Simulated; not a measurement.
**Compressing Ga2Cu: a fit and a missing row**

Ga2Cu, P4/mmm, a = 2.820 Å, c = 5.734 Å. The structure is a COD entry; whether it is the stable form wasn't checked. The program: r2SCAN, PAW, 500 eV, Γ-centred 16×16×8 mesh on 3 atoms, Gaussian smearing 0.10 eV; no spin polarisation. Shape and atoms are relaxed at each volume; pressure is positive in compression.

```
V (Å³/atom) P (GPa)
     13.379        ?
     13.835    10.97
     14.291     6.62
     14.747     3.00
     15.203    -0.04
     15.659    -2.57
     16.115    -4.64
     16.723    -6.90
```

Q: Take V0 = 15.203 Å³/atom, count pressures from its P0 = -0.04 GPa, fit the third-order Birch–Murnaghan form to the other rows, and predict the missing pressure.

A: With the Eulerian strain f = ½[(V0/V)^(2/3) − 1] and y = (P − P0)/[3f(1 + 2f)^(5/2)], the form is the line y = B0 + 1.5 B0 (B0′ − 4) f. Rows (f, y): 0.03244, 96.7; 0.02105, 95.1; 0.01025, 94.0; -0.00975, 90.9; -0.01905, 88.7; -0.03078, 87.1. Means f = 0.0006933, y = 92.083; Σ(Δf)² = 0.003003, ΣΔfΔy = 0.4623; the slope is their ratio. y = 91.98 + 153.9 f GPa, so B0 = 92.0 GPa and B0′ = 4 + 2 × (153.9)/(3 × 91.98) = 5.12. At V = 13.379, f = 0.04447, y = 98.82 and P = 16.27 GPa. The run gave 16.20 GPa, so the fit is 0.07 GPa too high, a small miss on the scale of the series.

Wall times with 3 atoms in the input, where recorded: r2SCAN fixed-volume relaxation (7 runs), 1.8 to 2.2 min each; r2SCAN cell relaxation, 2.2 min. They ran on one thread of Intel Xeon Platinum 8259CL (Skylake/Cascade Lake). The times give a sense of scale, and aren't a controlled comparison. The hosts were shared, so the times are rough. The program was a development build.
